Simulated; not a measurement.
What U does to Gd (P63/mmc)

Geometry: a structure as deposited in COD; nothing is relaxed.

The runs share r²SCAN, 9×9×5 k mesh, Fermi–Dirac smearing of 0.05 eV. PAW means the program on its default frozen-core files; LAPW is all-electron LAPW. Site moments are integrated in spheres about the atoms, whose radii differ between the methods.

The first input and its command:

```yaml
crystal:
  lattice:
    - [3.636, 0.0, 0.0]
    - [-1.818, 3.1488683682, 0.0]
    - [0.0, 0.0, 5.7826]
  atoms:
    - { symbol: Gd, position: [0.3333333333, 0.6666666667, 0.25], spin: 7.0 }
    - { symbol: Gd, position: [0.6666666667, 0.3333333333, 0.75], spin: 7.0 }
magnetization:
  spin_polarized: true
kpoints:
  mp_grid: { grid: [9, 9, 5] }
scf:
  occupations: { method: fermi_dirac, width: 0.05 }
hamiltonian:
  xc: r2scan
  pseudopotentials: { kind: paw }
output:
  forces: true
  stress: true
  eigenvalues: true
  hubbard: { sites: [{ species: Gd, l: f }] }
  populations: true
  write_density: true
  write_potential: true
  elf: true
  volumetric_format: npy
```

Command: `dft run input.yaml --threads 1 --pin off --max-ram 3072MiB --backend cpu --events-out ev --progress --plain --runs-dir out`

The input for «U = 4 eV on Gd f» by LAPW differs from it in these lines, output keys apart:

```diff
-  pseudopotentials: { kind: paw }
+  pseudopotentials: { kind: all_electron, lapw: { basis_error: 0.001 } }
+  hubbard: { sites: [{ species: Gd, l: f, u_eff: 4 }] }
```

U is Dudarev's effective value on Löwdin-orthogonalised free-atom orbitals with fully localised double counting, unless a row says otherwise (a row with U and J takes Liechtenstein's form); the search for lower states is left at its default. Gaps are Kohn–Sham gaps on the k mesh over both spins.

```json
{"run": "no U", "largest site moment PAW (μB)": "7.58", "largest site moment LAPW (μB)": "7.74", "gap PAW (eV)": "metal", "gap LAPW (eV)": "metal", "Gd f electrons PAW": "7.02", "electrons LAPW": "7.01", "P PAW (GPa)": "0.9", "P LAPW (GPa)": "0.9"}
{"run": "U = 2 eV on Gd f", "largest site moment PAW (μB)": "7.59", "largest site moment LAPW (μB)": "7.75", "gap PAW (eV)": "metal", "gap LAPW (eV)": "metal", "Gd f electrons PAW": "7.00", "electrons LAPW": "7.00", "P PAW (GPa)": "1.0", "P LAPW (GPa)": "1.1"}
{"run": "U = 4 eV on Gd f", "largest site moment PAW (μB)": "7.59", "largest site moment LAPW (μB)": "7.76", "gap PAW (eV)": "metal", "gap LAPW (eV)": "metal", "Gd f electrons PAW": "7.00", "electrons LAPW": "7.00", "P PAW (GPa)": "1.1", "P LAPW (GPa)": "1.2"}
{"run": "U = 6 eV on Gd f", "largest site moment PAW (μB)": "7.59", "largest site moment LAPW (μB)": "7.76", "gap PAW (eV)": "metal", "gap LAPW (eV)": "metal", "Gd f electrons PAW": "7.00", "electrons LAPW": "7.00", "P PAW (GPa)": "1.2", "P LAPW (GPa)": "1.3"}
{"run": "U = 4 eV on Gd f, around-mean-field double counting", "largest site moment PAW (μB)": "7.58", "largest site moment LAPW (μB)": "7.74", "gap PAW (eV)": "metal", "gap LAPW (eV)": "metal", "Gd f electrons PAW": "7.01", "electrons LAPW": "7.01", "P PAW (GPa)": "0.9", "P LAPW (GPa)": "0.9"}
{"run": "second moment reversed; U = 4 eV on Gd f, around-mean-field double counting", "largest site moment PAW (μB)": "7.50", "largest site moment LAPW (μB)": "7.63", "gap PAW (eV)": "metal", "gap LAPW (eV)": "metal", "Gd f electrons PAW": "7.03", "electrons LAPW": "7.03", "P PAW (GPa)": "0.6", "P LAPW (GPa)": "0.6"}
```

The PAW files were made with PBE; the program remakes their cores once for the run's functional and then keeps them frozen. Spin–orbit coupling is left out although heavy atoms are present. In at least one run the program's final test of stability wasn't made or came to no verdict. With open f shells a run can end in a state that isn't the lowest. These are results for the start and cell typed. The real compound can order otherwise, in a larger cell, or not at all, since semilocal functionals at zero temperature often overstate magnetism. Left out because they may lie on a higher state: PAW, second moment reversed; no U; LAPW, second moment reversed; no U; PAW, second moment reversed; U = 2 eV on Gd f; LAPW, second moment reversed; U = 2 eV on Gd f; and 4 more.

Run times: 12 timed runs behind this (inputs of 2 atoms) took 39 s to 2.2 min of wall time each (median 66 s), on one thread of Arm Neoverse V1. The hosts were shared with other jobs. The program was a development build.
